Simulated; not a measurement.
**BiO under changes of volume**

One of the cells (21.630 Å³/atom); the others are scaled copies at fixed shape and fractional positions:

```
CELL_PARAMETERS angstrom
1.99990 1.15464 3.12233
-1.99990 1.15464 3.12233
0.00000 -2.30928 3.12233
ATOMIC_POSITIONS crystal
Bi 0.00727 0.00727 0.00727
O 0.26773 0.26773 0.26773
```

The cell comes from a database or a generator and needn't be the stable form of this composition.

```yaml
Program: an electronic-structure code
Functional: HSE06
Potentials_or_basis: built-in PAW
Cutoff: "420 eV (not typed: the program's choice for these potentials)"
k_mesh: 6 × 6 × 6
Occupations: fermi-dirac, width 0.05 eV
Spin: no spin polarisation
```

```tsv
volume (Å³/atom)	energy over the lowest point (meV/atom)	pressure (GPa)	largest force (eV/Å)
20.332	5.02	2.9	0.012
20.765	0.00	0.8	0.025
21.197	0.23	-1.0	0.037
21.630	5.20	-2.7	0.047
22.063	?	?	?
22.495	27.20	-5.4	0.064
22.928	43.50	-6.6	0.071
```

Task: What does the run at 22.063 Å³/atom give?

Result: Energy over the lowest point 14.31 meV/atom; pressure -4.1 GPa; largest force 0.056 eV/Å.

Worked out: A Birch-Murnaghan fit of order 3 (a polynomial in V^(-2/3)) to the other rows has its minimum at 20.96 Å³/atom with B0 = V·E''(V) = 90 GPa and B' = 4.4 at fixed shape and positions, which overstates the stiffness. It gives 14.33 meV/atom at 22.063 Å³/atom, against the run's 14.31, and -dE/dV = -4.1 GPa, against -4.1.

Energies are extrapolated to zero smearing.

Caveats: an odd number of electrons without spin polarisation forces a metal; a magnetic or distorted state may lie lower; the PAW data sets come from PBE, with cores solved anew for the run's functional, which leaves a small shift of forces and pressure; the thresholds are loose for stress.

Run times: 7 timed runs behind this (HSE06 single point; inputs of 2 atoms) took 14 to 43 s of wall time each (median 19 s), on one NVIDIA H100 GPU, with 2 threads of AMD EPYC 7R13 (Zen 3). The hosts were shared with other jobs. The program was a development build.
